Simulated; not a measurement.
Method: DFT PBE, scalar-relativistic, plane waves, PAW. Settings: cutoff 420 eV, Γ-centred meshes spaced at most about 0.3 Å⁻¹ (2π included), Gaussian smearing. No spin polarisation.

Each guess is relaxed in cell and atoms at zero pressure, on a coarse mesh first where it starts far from rest and then on a converged one. The steps can't lower the symmetry of the start, but it can rise. Energies are static (0 K, no zero-point motion).

Two unrelaxed guesses for MgZnO2:

A.

```yaml
crystal:
  lattice:
    - [3.27733, 0.00000, 0.00000]
    - [0.00000, 3.27733, 0.00000]
    - [0.00000, 0.00000, 4.63485]
  atoms:
    - { symbol: Mg, position: [0.00000, 0.00000, 0.00000] }
    - { symbol: Zn, position: [0.50000, 0.50000, 0.50000] }
    - { symbol: O, position: [0.00000, 0.00000, 0.50000] }
    - { symbol: O, position: [0.50000, 0.50000, 0.00000] }
```

B.

```yaml
crystal:
  lattice:
    - [3.27733, 0.00000, 0.00000]
    - [0.00000, 3.27733, 0.00000]
    - [0.00000, 0.00000, 4.63485]
  atoms:
    - { symbol: Mg, position: [0.00000, 0.00000, 0.00000] }
    - { symbol: Zn, position: [0.50000, 0.50000, 0.50000] }
    - { symbol: O, position: [0.50000, 0.00000, 0.25000] }
    - { symbol: O, position: [0.00000, 0.50000, 0.75000] }
```

Question: Which guess leads to the lower structure, and by how much?

Answer: B ends lower, by 29 meV/atom. A: P4/mmm at 12.4 Å³/atom → P4/mmm at 9.9 Å³/atom; B: P-4m2 at 12.4 Å³/atom → P-4m2 at 12.2 Å³/atom. Counting O atoms around Mg and Zn (those within 1.25 times the shortest such distance or 1.15 times the sum of covalent radii), the end of A has Mg 6, Zn 6 and the end of B has Mg 4, Zn 4. End of A. Conventional cell: a = 3.040 Å, c = 4.288 Å. Mg is surrounded by 6 O at 2.14–2.15 Å; Zn is surrounded by 6 O at 2.14–2.15 Å; around O on its first site lie 2 Zn at 2.14 Å and 4 Mg at 2.15 Å; 1 more site not described. End of B. Conventional cell: a = 3.281 Å, c = 4.550 Å. Mg is surrounded by 4 O at 1.99 Å; around Zn lie 4 O at 2.01 Å; around O lie 2 Mg at 1.99 Å and 2 Zn at 2.01 Å.

Cells without such a test can be saddle points. Shaken at random and relaxed again, the end of B came back. Neither end is the lowest form computed: that has Mg and Zn ordered on wurtzite sites, space group P3m1 (No. 156), is reached from a Materials Project cell and lies 13 meV/atom below the better end. Some candidate types were left out of the draw beforehand, so a known form may be missing.
